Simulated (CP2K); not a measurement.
Na2Te under changes of volume

One of the cells (32.605 Å³/atom); the others are scaled copies at fixed shape and fractional positions:

```
Te Na
1.0
     5.17178    0.00000    0.00000
     2.58589    4.47889    0.00000
     2.58589    1.49296    4.22274
Te Na
1 2
Cartesian
  0.0000 0.0000 0.0000
  7.7577 4.4789 3.1671
  2.5859 1.4930 1.0557
```

* Program: CP2K 2026.2
* Functional: LDA
* Potentials or basis: GTH_POTENTIALS Te GTH-PADE-q6, Na GTH-PADE-q9; TZVP-MOLOPT-PBE-GTH basis
* Density cutoff: 18368 eV
* k mesh: 6 × 6 × 6
* Occupations: fermi-dirac, width 0.0259 eV
* Spin: no spin polarisation

| volume (Å³/atom) | energy over the lowest point (meV/atom) | pressure (GPa) | gap on the mesh (eV) |
| --- | --- | --- | --- |
| 30.649 | 0.00 | -0.1 | 1.95 |
| 31.301 | 1.50 | -0.6 | 1.90 |
| 31.953 | 4.70 | -1.0 | 1.84 |
| 32.605 | 9.41 | -1.3 | 1.79 |
| 33.257 | ? | ? | ? |
| 33.909 | 22.75 | -1.9 | 1.70 |
| 34.561 | 31.08 | -2.2 | 1.65 |

**Question.** What does the run at 33.257 Å³/atom give?

**Answer.** Energy over the lowest point 15.47 meV/atom; pressure -1.6 GPa; gap on the mesh 1.74 eV.

Worked out: A Birch-Murnaghan fit of order 3 (a polynomial in V^(-2/3)) to the other rows has its minimum at 30.46 Å³/atom, just outside them, with B0 = V·E''(V) = 23 GPa and B' = 4.5. It gives 15.48 meV/atom at 33.257 Å³/atom, against the run's 15.47, and -dE/dV = -1.6 GPa, against -1.6. A straight line through the other rows of the gap, of slope -2.49 eV per unit of ln V (its deformation potential), gives 1.75 eV, against the run's 1.74.

Energies are extrapolated to zero smearing.

Caveats: spin-orbit coupling is left out, which moves the levels of the heavy elements; the basis of atomic orbitals isn't converged, which shifts pressures, moduli and gaps.

Time and hardware: 7 timed runs behind this (LDA single point; inputs of 3 atoms) took 20 to 25 s of wall time each (median 21 s), on 2 threads of Arm Neoverse V1. Launch command: `OMP_NUM_THREADS=2 cp2k.psmp -i na2te_eos.inp -o na2te_eos.out`. The hosts were shared with other jobs.
